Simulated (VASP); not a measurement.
## MgZnO2 under changes of volume

One of the cells (12.571 Å³/atom); the others are scaled copies at fixed shape and fractional positions:

```
Zn Mg O
1.0
     3.32759    0.00000    0.00000
    -1.66380    2.88178    0.00000
     0.00000    0.00000    5.24360
Zn Mg O
1 1 2
Cartesian
  1.6638 0.9606 0.0167
  0.0000 1.9212 2.6047
  1.6638 0.9606 2.0416
  0.0000 1.9212 4.6287
```

The cell comes from a database or a generator and needn't be the stable form of this composition.

```yaml
Program: VASP 6.6.1
Functional: PBE
Potentials_or_basis: VASP PAW PBE potentials, release 64 (Zn, Mg, O)
Cutoff: 520 eV
k_mesh: 9 × 9 × 5
Occupations: fermi-dirac, width 0.05 eV
Spin: no spin polarisation
```

| volume (Å³/atom) | energy over the lowest point (meV/atom) | pressure (GPa) | gap on the mesh (eV) | largest force (eV/Å) |
| --- | --- | --- | --- | --- |
| 11.585 | 15.85 | 8.1 | 1.85 | 0.131 |
| 11.831 | 5.60 | 4.9 | 1.80 | 0.099 |
| 12.078 | 0.00 | 2.1 | 1.75 | 0.083 |
| 12.571 | ? | ? | ? | ? |
| 12.817 | 6.49 | -4.8 | 1.61 | 0.047 |
| 13.064 | 15.16 | -6.7 | 1.57 | 0.052 |

Task: What does the run at 12.571 Å³/atom give?

Result: Energy over the lowest point 0.84 meV/atom; pressure -2.8 GPa; gap on the mesh 1.66 eV; largest force 0.057 eV/Å.

Worked out: A Birch-Murnaghan fit of order 3 (a polynomial in V^(-2/3)) to the other rows has its minimum at 12.29 Å³/atom with B0 = V·E''(V) = 123 GPa and B' = 4.5 at fixed shape and positions, which overstates the stiffness. It gives 0.86 meV/atom at 12.571 Å³/atom, against the run's 0.84, and -dE/dV = -2.6 GPa, against -2.8. A straight line through the other rows of the gap, of slope -2.34 eV per unit of ln V (its deformation potential), gives 1.66 eV, against the run's 1.66.

Energies are extrapolated to zero smearing.

Timing: 6 timed runs behind this (PBE equation of state; inputs of 4 atoms) took 23 to 36 s of wall time each (median 31 s), on one MPI rank of Intel Xeon Platinum 8559C (Emerald Rapids). Launch command: `mpirun -np 1 vasp_std > vasp.out`. The hosts were shared with other jobs, which can slow a run.
